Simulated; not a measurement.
Theory: DFT r2SCAN, scalar-relativistic, plane waves, PAW.

Structure of Li$_{3}$Sb:

```yaml
crystal:
  lattice:
    - [0.00000, 3.27223, 3.27223]
    - [3.27223, 0.00000, 3.27223]
    - [3.27223, 3.27223, 0.00000]
  atoms:
    - { symbol: Li, position: [0.50000, 0.50000, 0.50000] }
    - { symbol: Li, position: [0.25000, 0.25000, 0.25000] }
    - { symbol: Li, position: [0.75000, 0.75000, 0.75000] }
    - { symbol: Sb, position: [0.00000, 0.00000, 0.00000] }
```

Cutoff 500 eV; k points 8×8×8 on the computed 4-atom cell (Γ-centred); Gaussian smearing, width 0.02 eV; no spin polarisation.

Levels along Γ–X–U | K–Γ–L–W–X, in eV from a zero inside the gap, sorted by energy at each point. Points in fractions of the primitive reciprocal vectors: Γ (0.000 0.000 0.000), X (0.500 0.000 0.500), U (0.625 0.250 0.625), K (0.375 0.375 0.750), L (0.500 0.500 0.500), W (0.500 0.250 0.750).
```
point k (1/Å, with 2π) band 10  band 11  band 12  band 13  band 14  band 15
    Γ             0.000    -0.55    -0.55    -0.55     2.45     2.86     2.86
    -             0.137    -0.81    -0.76    -0.76     2.77     2.86     3.14
    -             0.274    -1.41    -1.22    -1.22     2.87     3.05     3.79
    -             0.411    -2.11    -1.72    -1.72     2.19     2.87     4.53
    -             0.549    -2.82    -2.15    -2.15     1.45     2.88     5.27
    -             0.686    -3.43    -2.48    -2.48     0.94     2.88     6.03
    -             0.823    -3.86    -2.68    -2.68     0.65     2.88     6.81
    X             0.960    -4.02    -2.75    -2.75     0.55     2.88     7.28
    -             1.009    -4.01    -2.78    -2.74     0.58     2.91     7.20
    -             1.057    -4.00    -2.86    -2.72     0.68     2.99     6.99
    -             1.106    -3.96    -2.98    -2.68     0.81     3.12     6.69
    -             1.154    -3.92    -3.13    -2.62     0.95     3.33     6.35
    -             1.202    -3.87    -3.28    -2.55     1.11     3.59     6.00
    -             1.251    -3.80    -3.43    -2.46     1.25     3.92     5.64
    U             1.300    -3.73    -3.56    -2.36     1.39     4.31     5.29
    K             1.300    -3.73    -3.56    -2.36     1.39     4.31     5.29
    -             1.445    -3.81    -3.42    -1.98     1.73     4.35     5.31
    -             1.591    -3.77    -3.02    -1.51     2.04     3.61     4.73
    -             1.736    -3.41    -2.51    -1.05     2.35     3.19     4.14
    -             1.881    -2.77    -1.93    -0.72     2.59     3.21     3.58
    -             2.027    -1.93    -1.32    -0.57     2.67     3.18     3.65
    -             2.172    -1.04    -0.79    -0.55     2.62     2.94     3.10
    Γ             2.318    -0.55    -0.55    -0.55     2.45     2.86     2.86
    -             2.437    -0.94    -0.60    -0.60     2.57     2.97     2.97
    -             2.555    -1.74    -0.73    -0.73     2.56     3.16     3.16
    -             2.674    -2.59    -0.88    -0.88     2.51     3.06     3.06
    -             2.793    -3.35    -1.02    -1.02     2.45     2.72     2.72
    -             2.912    -3.96    -1.13    -1.13     2.40     2.40     2.40
    -             3.030    -4.36    -1.20    -1.20     2.19     2.19     2.37
    L             3.149    -4.50    -1.22    -1.22     2.12     2.12     2.36
    -             3.246    -4.47    -1.41    -1.30     2.17     2.21     2.57
    -             3.343    -4.40    -1.86    -1.52     2.31     2.31     3.25
    -             3.440    -4.27    -2.36    -1.83     2.42     2.50     4.18
    -             3.537    -4.10    -2.82    -2.18     2.57     2.73     5.23
    -             3.634    -3.89    -3.18    -2.55     2.72     2.97     5.44
    -             3.731    -3.65    -3.41    -2.88     2.85     3.17     5.14
    W             3.828    -3.48    -3.48    -3.08     2.90     3.25     5.03
    -             3.897    -3.62    -3.35    -3.07     2.47     3.73     4.52
    -             3.965    -3.73    -3.20    -3.03     1.95     4.06     4.39
    -             4.034    -3.83    -3.06    -2.97     1.49     3.66     5.09
    -             4.103    -3.91    -2.94    -2.89     1.10     3.33     5.79
    -             4.171    -3.97    -2.84    -2.82     0.81     3.08     6.48
    -             4.240    -4.01    -2.77    -2.77     0.62     2.93     7.04
    X             4.308    -4.02    -2.75    -2.75     0.55     2.88     7.28
```

Spin-orbit coupling is left out, which matters for the bands of heavy elements.

Cost: 1 run of about 0.77 core-minutes, on Arm Neoverse V1 (shared hosts).